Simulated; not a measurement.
Input, command and steps of a relaxation.

```yaml
crystal:
  lattice:
    - [15.0, 0.0, 0.0]
    - [0.0, 13.9, 0.0]
    - [0.0, 0.0, 6.5804237535]
  atoms:
    - { symbol: Al, position: [0.299833798, 0.4168589852, 0.0007464974], spin: 0.3 }
    - { symbol: Al, position: [0.5667220673, 0.4168589852, 0.0007464974], spin: 0.3 }
    - { symbol: Al, position: [0.4332779327, 0.6662820297, 0.0007464974], spin: 0.3 }
    - { symbol: Al, position: [0.4332779327, 0.3337179703, 0.5007464974], spin: 0.3 }
    - { symbol: Al, position: [0.299833798, 0.5831410148, 0.5007464974], spin: 0.3 }
    - { symbol: Al, position: [0.700166202, 0.3337179703, 0.5007464974], spin: 0.3 }
    - { symbol: Al, position: [0.5667220673, 0.5831410148, 0.5007464974], spin: 0.3 }
    - { symbol: As, position: [0.299833798, 0.4168589852, 0.3752535026], spin: 0.3 }
    - { symbol: As, position: [0.5667220673, 0.4168589852, 0.3752535026], spin: 0.3 }
    - { symbol: As, position: [0.4332779327, 0.6662820297, 0.3752535026], spin: 0.3 }
    - { symbol: As, position: [0.4332779327, 0.3337179703, 0.8752535026], spin: 0.3 }
    - { symbol: As, position: [0.299833798, 0.5831410148, 0.8752535026], spin: 0.3 }
    - { symbol: As, position: [0.700166202, 0.3337179703, 0.8752535026], spin: 0.3 }
    - { symbol: As, position: [0.5667220673, 0.5831410148, 0.8752535026], spin: 0.3 }
basis:
  ecutwfc: 420
kpoints:
  mp_grid: { grid: [1, 1, 5] }
hamiltonian:
  xc: pbesol
scf:
  occupations: { method: gaussian, width: 0.05 }
  lower_state_search: "off"
output:
  forces: true
  stress: true
  eigenvalues: true
  populations: true
  write_density: true
  write_potential: true
  elf: true
  volumetric_format: npy
magnetization:
  spin_polarized: true
relax:
  adjacent_minimum: "off"
  f_tol: 0.02
  max_steps: 45
  cell: { fix: [a, b, alpha, beta, gamma], stress_tol: 0.03 }
```

```bash
dft run input.yaml --threads 4 --pin off --max-ram 11264MiB --backend cpu --events-out ev --progress --plain --runs-dir out
```

Computed with an electronic-structure code, DFT PBEsol, scalar-relativistic, plane waves, PAW.

Of 11 frames 10 are shown, positions in Å and forces in eV/Å; the SCF threshold varies from step to step. Steps run on the plane waves of an earlier cell, with a Pulay correction in the pressure. The basis is chosen afresh for the last frame, the zero of the energies, and at times for earlier ones too; energy and pressure can step there, also at an unchanged geometry. Where two frames share a geometry here, they differ by under 2 meV/atom and 0.3 GPa. The mark taken_back stands on steps that the optimiser undid.

```xyz
14
Lattice="15.0000 0.0000 0.0000 0.0000 13.9000 0.0000 0.0000 0.0000 6.5804" Properties=species:S:1:pos:R:3:forces:R:3 pbc="T T T" step=1 free_energy_over_end_meV_per_atom=337.77 pressure_GPa=-0.70
Al    4.4975    5.7943    0.0049    1.1854    0.6315    0.3123
Al    8.5008    5.7943    0.0049   -0.1968    0.1139   -0.6855
Al    6.4992    9.2613    0.0049    0.0467   -1.3434    0.3127
Al    6.4992    4.6387    3.2951   -0.3614    0.9216    0.6168
Al    4.4975    8.1057    3.2951    1.0485   -0.6057    0.6006
Al   10.5025    4.6387    3.2951   -0.5258    0.3043    0.8579
Al    8.5008    8.1057    3.2951   -0.9785   -0.1475    0.6159
As    4.4975    5.7943    2.4693   -0.4587   -0.5019   -0.4038
As    8.5008    5.7943    2.4693    0.4243   -0.2444   -0.5625
As    6.4992    9.2613    2.4693    0.2057    0.6484   -0.4041
As    6.4992    4.6387    5.7595   -0.4523   -0.7271   -0.2863
As    4.4975    8.1057    5.7595   -0.7733    0.4466   -0.4780
As   10.5025    4.6387    5.7595    0.4342   -0.2512   -0.2105
As    8.5008    8.1057    5.7595    0.4019    0.7549   -0.2855
14
Lattice="15.0000 0.0000 0.0000 0.0000 13.9000 0.0000 0.0000 0.0000 6.4938" Properties=species:S:1:pos:R:3:forces:R:3 pbc="T T T" step=2 free_energy_over_end_meV_per_atom=174.06 pressure_GPa=-0.58
Al    4.6587    5.9000    0.0147    1.0586    0.5437   -0.1274
Al    8.4868    5.8024   -0.1299   -0.1482    0.0882   -1.0591
Al    6.4883    9.0687    0.0148    0.0602   -1.1871   -0.1275
Al    6.4644    4.7772    3.2874   -0.2778    0.9045    0.6261
Al    4.6645    8.0092    3.2803    1.1905   -0.6865    0.2316
Al   10.4271    4.6823    3.3482   -0.6660    0.3853    1.4656
Al    8.3635    8.0666    3.2874   -0.9220   -0.2101    0.6271
As    4.4055    5.7230    2.4203   -0.5844   -0.3392   -0.1686
As    8.5088    5.7898    2.3377    0.4827   -0.2797   -0.5918
As    6.5149    9.3767    2.4203    0.0006    0.6738   -0.1680
As    6.4816    4.5139    5.6867   -0.2778   -0.8132   -0.0816
As    4.3631    8.1832    5.6705   -0.7921    0.4562   -0.0009
As   10.5677    4.6009    5.7418    0.3103   -0.1800   -0.5438
As    8.6000    8.1832    5.6867    0.5654    0.6441   -0.0817
14
Lattice="15.0000 0.0000 0.0000 0.0000 13.9000 0.0000 0.0000 0.0000 6.4076" Properties=species:S:1:pos:R:3:forces:R:3 pbc="T T T" step=3 free_energy_over_end_meV_per_atom=58.71 pressure_GPa=-0.48
Al    4.7957    5.9799   -0.0036    0.6874    0.4009   -0.0792
Al    8.4743    5.8097   -0.2763    0.0455   -0.0262   -0.7171
Al    6.4878    8.9103   -0.0036   -0.0036   -0.7958   -0.0796
Al    6.4372    4.9107    3.2865   -0.1333    0.5751    0.2568
Al    4.8315    7.9128    3.2647    0.6518   -0.3765    0.0840
Al   10.3313    4.7378    3.4265   -0.6171    0.3564    0.9536
Al    8.2344    8.0235    3.2864   -0.5645   -0.1721    0.2572
As    4.3314    5.6791    2.3663   -0.2303   -0.0825   -0.0226
As    8.5170    5.7851    2.2121    0.1756   -0.1014   -0.2258
As    6.5159    9.4627    2.3663   -0.0442    0.2409   -0.0229
As    6.4718    4.4014    5.6260   -0.0748   -0.3210   -0.0604
As    4.2650    8.2399    5.6020   -0.2366    0.1367   -0.0540
As   10.6092    4.5768    5.7158    0.1023   -0.0593   -0.2296
As    8.6925    8.2477    5.6260    0.2415    0.2250   -0.0605
14
Lattice="15.0000 0.0000 0.0000 0.0000 13.9000 0.0000 0.0000 0.0000 6.3572" Properties=species:S:1:pos:R:3:forces:R:3 pbc="T T T" step=4 free_energy_over_end_meV_per_atom=14.75 pressure_GPa=-0.28
Al    4.9214    6.0502   -0.0084    0.2550    0.0680    0.0558
Al    8.4870    5.8023   -0.3803    0.0714   -0.0413   -0.3156
Al    6.4897    8.7662   -0.0085    0.0687   -0.2551    0.0555
Al    6.4233    5.0147    3.2797   -0.0771    0.2111    0.1116
Al    4.9339    7.8536    3.2446    0.1904   -0.1100    0.0571
Al   10.2060    4.8102    3.5256   -0.4925    0.2845    0.2593
Al    8.1374    7.9835    3.2797   -0.2217   -0.0388    0.1116
As    4.2991    5.6717    2.3381    0.0035    0.0268   -0.1152
As    8.5068    5.7910    2.1390    0.0219   -0.0124   -0.0635
As    6.5060    9.4944    2.3380   -0.0215   -0.0164   -0.1153
As    6.4835    4.3561    5.5767   -0.0248   -0.0348   -0.0882
As    4.2352    8.2571    5.5448    0.0677   -0.0391   -0.0705
As   10.6279    4.5660    5.7153    0.1409   -0.0815    0.2055
As    8.7377    8.2603    5.5767    0.0182    0.0391   -0.0880
14
Lattice="15.0000 0.0000 0.0000 0.0000 13.9000 0.0000 0.0000 0.0000 6.2578" Properties=species:S:1:pos:R:3:forces:R:3 pbc="T T T" step=5 free_energy_over_end_meV_per_atom=5.83 pressure_GPa=0.09
Al    5.0395    5.9908    0.0003    0.0077    0.2007   -0.1893
Al    8.5395    5.7719   -0.3465   -0.2536    0.1466   -0.6560
Al    6.6003    8.6937    0.0001   -0.1703   -0.1074   -0.1892
Al    6.3470    5.0565    3.2367   -0.0703    0.0539    0.0820
Al    4.9394    7.8503    3.1742    0.0717   -0.0419   -0.0549
Al   10.0372    4.9077    3.5129   -0.1122    0.0652    0.4064
Al    8.0629    8.0289    3.2368   -0.0816    0.0341    0.0823
As    4.2524    5.7011    2.2604   -0.0933   -0.1005    0.1532
As    8.3897    5.8588    2.0737    0.0879   -0.0507    0.4673
As    6.4570    9.5200    2.2603    0.0405    0.1314    0.1529
As    6.5433    4.2908    5.4733    0.0849   -0.0777   -0.0320
As    4.3323    8.2011    5.4808    0.0772   -0.0443   -0.0293
As   10.6303    4.5646    5.6657    0.3016   -0.1742   -0.1612
As    8.8243    8.2411    5.4733    0.1099   -0.0349   -0.0322
14
Lattice="15.0000 0.0000 0.0000 0.0000 13.9000 0.0000 0.0000 0.0000 6.2975" Properties=species:S:1:pos:R:3:forces:R:3 pbc="T T T" step=7 free_energy_over_end_meV_per_atom=0.08 pressure_GPa=0.01
Al    5.0468    6.0049   -0.0391   -0.0017   -0.0191    0.0113
Al    8.4983    5.7957   -0.3586    0.0352   -0.0206   -0.0051
Al    6.5916    8.6798   -0.0392    0.0158    0.0109    0.0112
Al    6.3337    5.0776    3.2769    0.0040    0.0151    0.0026
Al    4.9744    7.8301    3.1149   -0.0115    0.0066   -0.0266
Al    9.9944    4.9329    3.6803   -0.0217    0.0130    0.0189
Al    8.0380    8.0300    3.2770   -0.0111   -0.0109    0.0026
As    4.2488    5.6790    2.2421   -0.0100    0.0250   -0.0162
As    8.4074    5.8487    2.1546   -0.0010    0.0005   -0.0474
As    6.4742    9.5341    2.2419   -0.0268   -0.0038   -0.0163
As    6.5438    4.2759    5.5006   -0.0096   -0.0133    0.0193
As    4.3575    8.1864    5.4270    0.0216   -0.0124    0.0046
As   10.6486    4.5542    5.7857    0.0102   -0.0062    0.0216
As    8.8375    8.2481    5.5007    0.0067    0.0152    0.0193
14
Lattice="15.0000 0.0000 0.0000 0.0000 13.9000 0.0000 0.0000 0.0000 6.3095" Properties=species:S:1:pos:R:3:forces:R:3 pbc="T T T" step=8 free_energy_over_end_meV_per_atom=-0.06 pressure_GPa=0.00
Al    5.0563    5.9955   -0.0378   -0.0095    0.0000    0.0143
Al    8.5104    5.7888   -0.3566   -0.0164    0.0093    0.0298
Al    6.6044    8.6762   -0.0380   -0.0049    0.0082    0.0147
Al    6.3236    5.0880    3.2950    0.0092   -0.0007   -0.0031
Al    4.9665    7.8343    3.1098   -0.0031    0.0016   -0.0154
Al    9.9776    4.9431    3.6917   -0.0035    0.0024    0.0088
Al    8.0238    8.0339    3.2952    0.0052   -0.0077   -0.0034
As    4.2437    5.6845    2.2402   -0.0112    0.0079   -0.0052
As    8.3940    5.8568    2.1579    0.0108   -0.0061   -0.0029
As    6.4663    9.5357    2.2399   -0.0124    0.0057   -0.0052
As    6.5519    4.2681    5.5129   -0.0031   -0.0014   -0.0102
As    4.3733    8.1771    5.4319    0.0309   -0.0177   -0.0014
As   10.6550    4.5503    5.7898    0.0081   -0.0048   -0.0103
As    8.8482    8.2451    5.5131   -0.0003    0.0033   -0.0104
14
Lattice="15.0000 0.0000 0.0000 0.0000 13.9000 0.0000 0.0000 0.0000 6.3074" Properties=species:S:1:pos:R:3:forces:R:3 pbc="T T T" step=9 free_energy_over_end_meV_per_atom=0.31 pressure_GPa=0.00 taken_back
Al    5.0578    5.9829   -0.0174   -0.0026    0.0266   -0.1238
Al    8.4998    5.7948   -0.3439    0.0382   -0.0216   -0.0476
Al    6.6156    8.6810   -0.0172   -0.0240   -0.0110   -0.1247
Al    6.3187    5.0925    3.2812    0.0115    0.0109    0.0776
Al    4.9651    7.8349    3.0713   -0.0035    0.0022    0.1280
Al    9.9752    4.9460    3.7093    0.0137   -0.0075    0.0063
Al    8.0171    8.0360    3.2812   -0.0038   -0.0149    0.0781
As    4.2249    5.6802    2.2452   -0.0031   -0.0105   -0.0271
As    8.4032    5.8516    2.1620   -0.0665    0.0381   -0.0151
As    6.4601    9.5541    2.2451    0.0075    0.0081   -0.0271
As    6.5521    4.2671    5.4999    0.0025   -0.0123    0.0230
As    4.4028    8.1599    5.4115    0.0292   -0.0174    0.0136
As   10.6539    4.5509    5.8027   -0.0109    0.0060    0.0160
As    8.8488    8.2455    5.5000    0.0118    0.0033    0.0229
14
Lattice="15.0000 0.0000 0.0000 0.0000 13.9000 0.0000 0.0000 0.0000 6.3121" Properties=species:S:1:pos:R:3:forces:R:3 pbc="T T T" step=10 free_energy_over_end_meV_per_atom=-0.12 pressure_GPa=0.00
Al    5.0572    5.9877   -0.0364    0.0038    0.0050   -0.0019
Al    8.5074    5.7904   -0.3484   -0.0017    0.0009    0.0058
Al    6.6114    8.6792   -0.0365   -0.0024   -0.0057   -0.0019
Al    6.3195    5.0913    3.2971    0.0005    0.0001    0.0048
Al    4.9663    7.8343    3.0992   -0.0026    0.0014    0.0030
Al    9.9718    4.9471    3.7020    0.0030   -0.0013    0.0044
Al    8.0187    8.0359    3.2973    0.0000   -0.0005    0.0047
As    4.2382    5.6848    2.2384   -0.0050   -0.0018   -0.0002
As    8.3922    5.8579    2.1630   -0.0039    0.0022   -0.0036
As    6.4631    9.5404    2.2381   -0.0009    0.0053   -0.0003
As    6.5540    4.2641    5.5123   -0.0007   -0.0020   -0.0022
As    4.3883    8.1684    5.4270    0.0085   -0.0050   -0.0087
As   10.6544    4.5506    5.7967    0.0000   -0.0001   -0.0016
As    8.8526    8.2453    5.5124    0.0014    0.0016   -0.0022
14
Lattice="15.0000 0.0000 0.0000 0.0000 13.9000 0.0000 0.0000 0.0000 6.3121" Properties=species:S:1:pos:R:3:forces:R:3 pbc="T T T" step=11 free_energy_over_end_meV_per_atom=0.00 pressure_GPa=0.00
Al    5.0572    5.9877   -0.0364    0.0038    0.0050   -0.0019
Al    8.5074    5.7904   -0.3484   -0.0017    0.0010    0.0059
Al    6.6114    8.6792   -0.0365   -0.0024   -0.0057   -0.0019
Al    6.3195    5.0913    3.2971    0.0005    0.0001    0.0047
Al    4.9663    7.8343    3.0992   -0.0026    0.0014    0.0030
Al    9.9718    4.9471    3.7020    0.0031   -0.0014    0.0043
Al    8.0187    8.0359    3.2973    0.0001   -0.0005    0.0046
As    4.2382    5.6848    2.2384   -0.0051   -0.0018   -0.0002
As    8.3922    5.8579    2.1630   -0.0039    0.0022   -0.0037
As    6.4631    9.5404    2.2381   -0.0009    0.0053   -0.0002
As    6.5540    4.2641    5.5123   -0.0007   -0.0021   -0.0022
As    4.3883    8.1684    5.4270    0.0085   -0.0050   -0.0087
As   10.6544    4.5506    5.7967    0.0000   -0.0001   -0.0016
As    8.8526    8.2453    5.5124    0.0014    0.0016   -0.0021
```

The run took 3.2 min on 4 threads of Intel(R) Xeon(R) 6975P-C (Granite Rapids), with other jobs on the host, peak memory 2.7 GiB.